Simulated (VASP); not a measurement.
# AgI (F-43m) in VASP: notebook, part 2 of 2

VASP 6.6.1.

## 3. Relaxation of cell and atoms, PBEsol+D3(BJ)

This run uses another cell than the first one, of 35.36 Å³/atom, 1.100 times its volume.

The input, INCAR:

```
PREC = Accurate
ENCUT = 600
EDIFF = 1E-7
ISMEAR = 0
SIGMA = 0.02
LREAL = F
LASPH = T
NELM = 80
ALGO = Normal
ISIF = 3
LWAVE = F
LCHARG = F
GGA = PS
IVDW = 12
IBRION = 2
NSW = 80
EDIFFG = -0.005
```

The input, KPOINTS:

```
regular mesh
0
Gamma
  6 6 6
```

The input, POSCAR:

```
AgI
1.0
    0.0000000000      3.2820957782      3.2820957782
    3.2820957782      0.0000000000      3.2820957782
    3.2820957782      3.2820957782      0.0000000000
Ag I
1 1
Direct
    0.0000000000      0.0000000000      0.0000000000
    0.7500000000      0.7500000000      0.7500000000
```

Potentials or basis: VASP PAW PBE potentials, release 64 (Ag, I).

The run is started by

```sh
$ cat potpaw_PBE.64/Ag/POTCAR potpaw_PBE.64/I/POTCAR > POTCAR
$ mpirun -np 1 vasp_std > vasp.out
```

OUTCAR:

```text
PREC = Accurate
   ENCUT = 600
   EDIFF = 1E-7
   ISMEAR = 0
   LREAL = F
   LASPH = T
   NELM = 80
   ISIF = 3
   GGA = PS
   IVDW = 12
   IBRION = 2
   NSW = 80
   EDIFFG = -0.005
 IVDW          = 12

 ion  position               nearest neighbor table
   1  0.000  0.000  0.000-   2 2.84   2 2.84   2 2.84   2 2.84
   2  0.750  0.750  0.750-   1 2.84   1 2.84   1 2.84   1 2.84

  LATTYP: Found a face centered cubic cell.
 ALAT       =     6.5641915564

  Lattice vectors:

 A1 = (   0.0000000000,   3.2820957782,   3.2820957782)
 A2 = (   3.2820957782,   0.0000000000,   3.2820957782)
 A3 = (   3.2820957782,   3.2820957782,   0.0000000000)

Analysis of symmetry for initial positions (statically):
=====================================================================
 Subroutine PRICEL returns:
 Original cell was already a primitive cell.

 Routine SETGRP: Setting up the symmetry group for a
 face centered cubic supercell.

 Subroutine GETGRP returns: Found 24 space group operations
 (whereof 24 operations were pure point group operations)
 out of a pool of 48 trial point group operations.

The static configuration has the point symmetry T_d .

Analysis of symmetry for dynamics (positions and initial velocities):
=====================================================================
 Subroutine PRICEL returns:
 Original cell was already a primitive cell.

 Routine SETGRP: Setting up the symmetry group for a
 face centered cubic supercell.

 Subroutine GETGRP returns: Found 24 space group operations
 (whereof 24 operations were pure point group operations)
 out of a pool of 48 trial point group operations.

The dynamic configuration has the point symmetry T_d .

 Subroutine INISYM returns: Found 24 space group operations
 (whereof 24 operations are pure point group operations),
 and found     1 'primitive' translations

----------------------------------------------------------------------------------------

                                     Primitive cell

[... 82 lines left out ...]
   LREAL  =      F    real-space projection
   EDIFFG = -.5E-02   stopping-criterion for IOM
   NSW    =     80    number of steps for IOM
   IBRION =      2    ionic relax: 0-MD 1-quasi-New 2-CG
   NFREE  =      1    steps in history (QN), initial steepest desc. (CG)
   ISIF   =      3    stress and relaxation
   ISYM   =      2    0-nonsym 1-usesym 2-fastsym
   POTIM  = 0.5000    time-step for ionic-motion
   TEBEG  =    0.0;   TEEND  =   0.0 temperature during run
   PSTRESS=    0.0 pullay stress
   NELECT =      18.0000    total number of electrons
   NUPDOWN=      -1.0000    fix difference up-down
   EMIN   =  10.00;   EMAX   =-10.00  energy-range for DOS
   EFERMI =   0.00;   METHOD = LEGACY
   ISMEAR =     0;   SIGMA  =   0.02  broadening in eV -4-tet -1-fermi 0-gaus
   EFERMI_NEDOS =   21; number of points for ismear=-14 and -15
   IALGO  =     38    algorithm
   IMIX   =      4    mixing-type and parameters
     AMIX     =   0.40;   BMIX     =  1.00
     AMIX_MAG =   1.60;   BMIX_MAG =  1.00
  volume/ion in A,a.u.               =      35.36       238.59
  Fermi-wavevector in a.u.,A,eV,Ry     =   1.037539  1.960664 14.646496  1.076487
  Thomas-Fermi vector in A             =   2.171981
   LORBIT       =      0    0 simple, 1 ext, 2 COOP (PROOUT), +10 PAW based schemes
   GGA     = PS    functional components
   LHFCALC =     F    Hartree Fock is set to
   AEXX    =    0.0000 exact exchange contribution
   IVDW    =    12    specifies the selected vdW correction
   LEPSILON=     F    determine dielectric tensor
   LRPA    =     F    only Hartree local field effects (RPA)
 conjugate gradient relaxation of ions
 non-spin polarized calculation
 Gauss-broadening in eV      SIGMA  =   0.02
  energy-cutoff  :      600.00
  volume of cell :       70.71
 maximum number of plane-waves:      2397
 NGX is ok and might be reduce to    40
   NGX = 19   NGY = 19   NGZ = 19

--------------------------------------- Ionic step        1  -------------------------------------------

 number of electron      17.9999998 magnetization

 Free energy of the ion-electron system (eV)
  ---------------------------------------------------
  ext. energy  EPLUGINS =         0.00000000
  ---------------------------------------------------
  free energy    TOTEN  =        -5.43470805 eV

  energy without entropy =       -5.43470805  energy(sigma->0) =       -5.43470805

------------------------ aborting loop because EDIFF is reached ----------------------------------------

 Edisp (eV)   -0.60637

 E8    (eV) :    -0.4054
[... 71 lines left out ...]
--------------------------------------- Ionic step        3  -------------------------------------------

 number of electron      18.0000001 magnetization

 Free energy of the ion-electron system (eV)
  ---------------------------------------------------
  ext. energy  EPLUGINS =         0.00000000
  ---------------------------------------------------
  free energy    TOTEN  =        -5.44001915 eV

  energy without entropy =       -5.44001915  energy(sigma->0) =       -5.44001915

 E-fermi :   3.9028     XC(G=0):  -8.9414

 val. band max:        3.7583078588   @ k =   0.0000   0.0000   0.0000
 cond. band min:       4.9563533977   @ k =   0.0000   0.0000   0.0000
 fundamental gap:      1.1980455389
 Fermi energy:         3.9028404527

 k-point     1 :       0.0000    0.0000    0.0000
  band No.  band energies     occupation
      1      -9.4688      2.00000
      2      -0.8935      2.00000
      3      -0.8935      2.00000
      4      -0.8935      2.00000
      5       0.3668      2.00000
      6       0.3668      2.00000
      7       3.7583      2.00000
      8       3.7583      2.00000
      9       3.7583      2.00000
     10       4.9564      0.00000
     11       9.3069      0.00000
     12       9.3069      0.00000
     13       9.3069      0.00000
[... 271 lines left out ...]
  FREE ENERGIE OF THE ION-ELECTRON SYSTEM (eV)
  ---------------------------------------------------
  free  energy   TOTEN  =        -6.1089618168 eV

  energy  without entropy=       -6.1089618168  energy(sigma->0) =       -6.10896182

 reached required accuracy - stopping structural energy minimisation
```

It took 79 s on 1 thread of Intel Xeon 6975P-C, shared host; peak memory 0.25 GiB.

What came out:

| Property | Result |
| --- | --- |
| Free energy | -6.1090 eV |
| Relaxed volume | 32.10 Å³/atom |
| Relaxed cell | a = 4.494 Å, b = 4.494 Å, c = 4.494 Å, α = 60.00°, β = 60.00°, γ = 60.00° |
| Space group after relaxing (to 0.05 Å) | F-43m (No. 216) |
| Energy gained by relaxing | 33.9 meV/atom |
| Ionic steps | 3 |
| Pressure after relaxing | 0.0 GPa |
| Band gap on the k mesh | 1.20 eV, direct |
| Dispersion energy per atom | -0.334 eV |

Step by step:
```
step  energy change (eV)  largest force (eV/Å)  pressure (GPa)  volume (Å³)
   1              0.0000                0.0000           -3.01        70.71
   2             -0.0679                0.0000            0.04        64.14
   3             -0.0679                0.0000            0.00        64.19
```

Final structure:
```
Ag I
1.0
     0.00000    3.17794    3.17794
     3.17794    0.00000    3.17794
     3.17794    3.17794    0.00000
Ag I
1 1
Cartesian
  0.0000 0.0000 0.0000
  4.7669 4.7669 4.7669
```

Caveat: the PAW data sets were made with another functional, which shifts forces and pressure a little; spin-orbit coupling is left out, which moves the levels of the heavy elements. As with any semilocal functional, this PBEsol gap is likely too small.
